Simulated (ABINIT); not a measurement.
**Mg2Ge in ABINIT: the effect of functional**

Crystal: Mg2Ge.

```
Ge Mg
1.0
     0.00000    3.18900    3.18900
     3.18900    0.00000    3.18900
     3.18900    3.18900    0.00000
Ge Mg
1 2
Direct
  0.00000 0.00000 0.00000
  0.75000 0.75000 0.75000
  0.25000 0.25000 0.25000
```

Alike in all runs:

- Program: ABINIT 10.8.3 (patched build)
- Task: band structure
- k mesh: 7 × 7 × 7
- Occupations: fermi-dirac, width 0.05 eV
- Spin: no spin polarisation

| functional | potentials or basis | cutoff | gap on the mesh (eV) | pressure (GPa) |
| --- | --- | --- | --- | --- |
| LDA | JTH PAW LDA v2.0 | 599 eV | ? | ? |
| PBEsol | JTH PAW PBE v2.0 | 599 eV | 0.23 | -0.6 |
| r2SCAN | JTH PAW PBE v2.0 | 707 eV | 0.59 | -0.3 |

Problem. What does the run with functional LDA give?

Solution. gap on the mesh 0.28 eV; pressure -2.4 GPa.

Caveats: the mesh misses the band edges, which the band path finds closer together; the PAW data sets were made with another functional, which shifts forces and pressure a little (some runs).

Runs at the PBE level aren't shown here.

Wall times with 3 atoms in the input: LDA band structure, 1.7 min; PBEsol band structure, 1.9 min; r2SCAN band structure, 8.1 min. They ran on one thread of Arm Neoverse V2. Launch command: `abinit run.abi > log 2>&1`. This isn't a like-for-like benchmark. The hosts were shared with other jobs, which can slow a run.
